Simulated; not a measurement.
Input and command of a calculation (plane waves; scalar-relativistic PAW potentials unless the input names others):

```yaml
crystal:
  lattice:
    - [0.0, 2.0786191803, 2.0279211515]
    - [2.0786191803, 0.0, 2.0279211515]
    - [2.0786191803, 2.0786191803, 0.0]
  atoms:
    - { symbol: Ti, position: [0.0, 0.0, 0.0] }
basis:
  ecutwfc: 420
kpoints:
  mp_grid: { grid: [26, 26, 26] }
hamiltonian:
  xc: pbesol
scf:
  occupations: { method: gaussian, width: 0.15 }
  convergence: { dr2_threshold: 1.0e-14 }
  max_iter: 80
output:
  forces: true
  eigenvalues: true
  stress: true
```

```bash
dft run input.yaml --threads 2 --pin off --max-ram 5120MiB --backend cpu --events-out ev --progress --plain --runs-dir out
```

Abridged log:
```
Basis set: ecut = 420 eV, 331 PW (Γ), exchange–correlation on 40×40×40 points (8 copies of the dense FFT grid, shifted against one another)
Bands: 10, of which v1, the nominal top of the filled ones, is band 6 counted from 1 (5 counted from 0)
Symmetry: 16 space group operations
k-points: 1330 of 17576
SCF iter   1: F=—  HF=-2473.837339 eV  |F-HF|=—  |Δ(HF+E_count)|=         —  Δρ=6.83e-3  dr2=6.43e-3  ethr=1.77e-3  ⟨swp⟩=4.3  Hψ=68458  notcnv=0
SCF iter   2: F=—  HF=-2473.835294 eV  |F-HF|=—  |Δ(HF+E_count)|=   2.04e-3  Δρ=2.10e-3  dr2=5.68e-4  ethr=5.35e-5  ⟨swp⟩=3.0  Hψ=35801  notcnv=0  defer=9
SCF iter   3: F=—  HF=-2473.835131 eV  |F-HF|=—  |Δ(HF+E_count)|=   1.63e-4  Δρ=8.88e-4  dr2=3.59e-5  ethr=4.73e-6  ⟨swp⟩=2.9  Hψ=22024  notcnv=0  defer=9
SCF iter   4: F=—  HF=-2473.835152 eV  |F-HF|=—  |Δ(HF+E_count)|=   2.02e-5  Δρ=6.55e-5  dr2=4.25e-7  ethr=2.99e-7  ⟨swp⟩=1.0  Hψ=13318  notcnv=0  defer=9
SCF iter   5: F=—  HF=-2473.835153 eV  |F-HF|=—  |Δ(HF+E_count)|=   8.67e-7  Δρ=7.25e-6  dr2=8.10e-9  ethr=3.54e-9  ⟨swp⟩=2.3  Hψ=17797  notcnv=0  defer=9
SCF iter   6: F=—  HF=-2473.835153 eV  |F-HF|=—  |Δ(HF+E_count)|=   1.50e-9  Δρ=1.07e-6  dr2=1.58e-10  ethr=6.75e-11  ⟨swp⟩=2.7  Hψ=19749  notcnv=0  defer=9
SCF iter   7: F=—  HF=-2473.835153 eV  |F-HF|=—  |Δ(HF+E_count)|=  3.50e-11  Δρ=2.22e-7  dr2=5.73e-12  ethr=1.32e-12  ⟨swp⟩=2.1  Hψ=15890  notcnv=0  defer=9
SCF iter   8: F=-2473.835153 eV  HF=-2473.835153 eV  |F-HF|=0.00e0  |Δ(HF+E_count)|=  1.36e-12  Δρ=5.93e-9  dr2=2.48e-15  ethr=1.00e-12  ⟨swp⟩=3.0  Hψ=49395  notcnv=0
SCF 1 converged in 8 iterations: F = -2473.835153 eV  dr2 = 2.48e-15
SCF converged after 8 iterations
Free energy (F): -2473.835153 eV
Harris-Foulkes:  -2473.835153 eV  (|F-HF|=0.00e0)
Internal energy: -2473.815178 eV  (E = F + TS)
E sigma→0 (E₀):  -2473.825165 eV
Entropy (-TS):   -0.019974 eV (-19.974 meV/atom)
Fermi energy:    12.995817 eV
--- Forces (eV/Å), atoms counted from 1 ---
  atom   1  Ti     0.00000000     0.00000000     0.00000000
--- Stress (GPa, compression-positive) ---
       -5.417010       0.000000       0.000000
        0.000000      -5.417010       0.000000
        0.000000       0.000000      -4.574798
  P = ⅓ Tr σ = -5.1363 GPa (-51.363 kbar)
```

One setting here is needlessly strict: a threshold far tighter than needed (scf.convergence.dr2_threshold: not typed → 1e-14). It leaves the result as it was and can only cost iterations: the run converged in 8 SCF iterations (reference: 6) with an energy at zero smearing within 0.01 meV/atom of the reference's, pressure -5.14 GPa, largest force 0.000 eV/Å, no gap on the mesh. A reference run from the same start on usual settings converged with pressure -5.14 GPa, largest force 0.000 eV/Å, no gap on the mesh.

The run took 2.8 s on 2 threads of AMD EPYC 9R45 96-Core Processor (Zen 5) (shared host), peak memory 0.59 GiB.